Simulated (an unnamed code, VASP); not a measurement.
Given: the input of a run of VASP 6.6.1 on Ag2O.

Contents of INCAR:

```
SYSTEM = Ag2O
  PREC = Accurate
  ENCUT = 600
  EDIFF = 1E-7
  ISMEAR = -1
  SIGMA = 0.05
  LREAL = .FALSE.
  LASPH = .TRUE.
  NELM = 60
  ALGO = Normal
  ISIF = 3
  LWAVE = .FALSE.
  LCHARG = .FALSE.
  GGA = PS
  IBRION = 2
  NSW = 60
  EDIFFG = -0.01
```

KPOINTS

```
regular mesh
0
G
  5 5 5
  0 0 0
```

File POSCAR:

```
Ag2O
1.0
    4.7180000000      0.0000000000      0.0000000000
    0.0000000000      4.7180000000      0.0000000000
    0.0000000000      0.0000000000      4.7180000000
Ag O
4 2
Direct
    0.7500000000      0.2500000000      0.7500000000
    0.7500000000      0.7500000000      0.2500000000
    0.2500000000      0.7500000000      0.7500000000
    0.2500000000      0.2500000000      0.2500000000
    0.5000000000      0.5000000000      0.5000000000
    0.0000000000      0.0000000000      0.0000000000
```

Potentials or basis: VASP PAW PBE potentials, release 64 (Ag, O).

Launch:

```console
$ cat potpaw_PBE.64/Ag/POTCAR potpaw_PBE.64/O/POTCAR > POTCAR
$ mpirun -np 1 vasp_std > vasp.out
```

Translate it to the unnamed code. Potentials there: unnamed-code PAW.

As run (the cutoff follows the program's own potentials):

Contents of input.yaml:

```yaml
crystal:
  lattice:
    - [4.718, 0.0, 0.0]
    - [0.0, 4.718, 0.0]
    - [0.0, 0.0, 4.718]
  atoms:
    - { symbol: Ag, position: [0.75, 0.25, 0.75] }
    - { symbol: Ag, position: [0.75, 0.75, 0.25] }
    - { symbol: Ag, position: [0.25, 0.75, 0.75] }
    - { symbol: Ag, position: [0.25, 0.25, 0.25] }
    - { symbol: O, position: [0.5, 0.5, 0.5] }
    - { symbol: O, position: [0.0, 0.0, 0.0] }
hamiltonian:
  xc: pbesol
  pseudopotentials: { kind: paw }
kpoints:
  mp_grid: { grid: [5, 5, 5] }
scf:
  occupations: { method: fermi_dirac, width: 0.05 }
output:
  forces: true
  stress: true
  eigenvalues: true
relax:
  f_tol: 0.01
  max_steps: 40
  cell: { stress_tol: 0.05 }
```

Potentials or basis: unnamed-code PAW.

Launch:

```console
$ dft run input.yaml --threads 2 --pin off --max-ram 5632MiB --backend cpu --events-out ev --progress --plain --runs-dir out
```

Both were run:

|  | VASP | unnamed code | unnamed code less VASP |
| --- | --- | --- | --- |
| gap on the k mesh at the Fermi level, each at its own relaxed structure (eV) | none | none | - |
| relaxed volume (Å³/atom) | 17.34 | 17.39 | +0.049 |
| relaxed cell length with the largest relative difference (Å) | 4.703 | 4.707 | +0.0045 |

A gap of «none» marks a metal or a gap that the smearing closes. The two sets of potentials don't hold the same shells in valence.

Caveats: the PAW data sets were made with another functional, which shifts forces and pressure a little (VASP); the plane-wave basis is chosen anew once the cell has moved, so the energies of steps on either side of that aren't comparable (unnamed code); the PAW data sets come from PBE, with cores solved anew for the run's functional, which leaves a small shift of forces and pressure (unnamed code).

Run times:

|  | VASP | unnamed code |
| --- | --- | --- |
| wall time | not given | 7 s |
| run on | 1 core | 2 threads |
| processor | Intel Xeon Platinum 8488C (Sapphire Rapids) | Intel Xeon Platinum 8488C (Sapphire Rapids) |
| launch command | `mpirun -np 1 vasp_std > vasp.out` | `dft run input.yaml --threads 2 --pin off --max-ram 5632MiB --backend cpu --events-out ev --progress --plain --runs-dir out` |

Each time is that of a single run on a host shared with other jobs, which can slow it. The unnamed code's time covers its whole relaxation, of 4 steps. The unnamed code was a development build.
